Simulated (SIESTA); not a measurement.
Crystal: MgS3.

```
S Mg
1.0
     4.23063    0.00000    0.00000
     0.00000    4.83045    0.00000
     0.00000    0.00000    3.66443
S Mg
3 1
Direct
  0.50000 0.50000 0.65472
  0.00000 0.00000 0.34525
  0.50000 0.00000 0.55686
  0.00000 0.50000 0.10984
```

The cell comes from a database or a generator and needn't be the stable form of this composition.

```yaml
Program: SIESTA 5.4.2
Task: single point
Functional: PBEsol
Potentials_or_basis: PseudoDojo 0.4 standard (PBEsol files)
Basis: DZP (energy shift 0.003 Ry; two zetas on semicore shells)
Grid_cutoff: 800 Ry
Energy_shift: 0.003 Ry
k_mesh: 6 × 6 × 7
Occupations: fermi-dirac, width 0.05 eV
Spin: no spin polarisation
```

On this cell: pressure -0.5 GPa; largest force 0.166 eV/Å; band gap on the k mesh none (metal or under the smearing width).

The same run follows on a disturbed copy (atoms moved at random, drawn with an rms of 0.05 Å):

```
S Mg
1.0
     4.23063    0.00000    0.00000
     0.00000    4.83045    0.00000
     0.00000    0.00000    3.66443
S Mg
3 1
Direct
  0.50301 0.50996 0.63787
  0.99555 0.01179 0.34758
  0.49939 0.00058 0.55951
  0.99363 0.49585 0.11031
```

Problem. What changes?

Solution. The energy (extrapolated to zero smearing) moves by +7.8 meV/atom; pressure -0.3 GPa; largest force 0.612 eV/Å; band gap on the k mesh none (metal or under the smearing width).

Forces on the atoms (eV/Å):
```
S   -0.126 -0.121  0.214
S    0.090 -0.605 -0.004
S   -0.007  0.333  0.015
Mg   0.044  0.394 -0.225
```

Stress tensor (GPa, compression positive):
```
-0.54 -0.02 -0.03
-0.02  0.61 -0.40
-0.03 -0.40 -1.01
```

Caveats: the basis of atomic orbitals isn't converged, which shifts pressures, moduli and gaps.

Timing: of two timed runs behind this (PBEsol single point; inputs of 4 atoms), the shorter took 39 s of wall time and the longer 46 s, on one thread of Arm Neoverse V2. Launch command of the longer: `siesta < MgS3.fdf > MgS3.out 2>&1`. The hosts were shared with other jobs.
